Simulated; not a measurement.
Runs of the program on Ba. Symmetry: Fm-3m, No. 225, cubic system. Conventional cell: a = 6.465 Å, b = 6.465 Å, c = 6.465 Å, α = 90.00°, β = 90.00°, γ = 90.00°. This isn't the form of Ba at room conditions, which is bcc.

```csv
level,potentials or basis,spin,k mesh,pressure (GPa),relaxed volume (Å³/atom)
BLYP,"all-electron LAPW, scalar-relativistic",off,7 × 7 × 7,0.0,67.67
revPBE,"all-electron LAPW, scalar-relativistic",off,7 × 7 × 7,0.0,68.62
PBEsol,"all-electron LAPW, scalar-relativistic",off,7 × 7 × 7,0.0,(a)
LDA,"all-electron LAPW, scalar-relativistic",off,5 × 5 × 5,0.0,(b)
LDA,"all-electron LAPW, relativistic spinors","SOC, no magnetisation",5 × 5 × 5,0.0,54.17
RPBE,"all-electron LAPW, scalar-relativistic",off,7 × 7 × 7,0.0,69.92
LDA,"all-electron LAPW, scalar-relativistic",off,7 × 7 × 7,0.0,54.12
```

Alike in all rows: task relaxation of cell and atoms; cell relaxed; smearing fermi-dirac 0.05 eV; basis error allowed 0.001 eV/atom.

Q: Estimate the missing entries.

A: (a) 59.62; (b) 54.18.

Caveats: the volume moved by over 15 % (some runs); the k mesh is thin for a metal, which can move the energy by tens of meV per atom (some runs).

Runs at the PBE level aren't shown here.

Wall-clock times: BLYP cell relaxation, 3.2 s; revPBE cell relaxation, 4.2 s; RPBE cell relaxation, 4.3 s; LDA cell relaxation (2 runs), 3.9 to 5.3 s each; PBEsol cell relaxation, 5.2 s; LDA cell relaxation with spin-orbit coupling, 26 s. They ran on one thread of Arm Neoverse V1. This isn't a like-for-like benchmark. The hosts were shared, so the times are rough. The program was a development build.
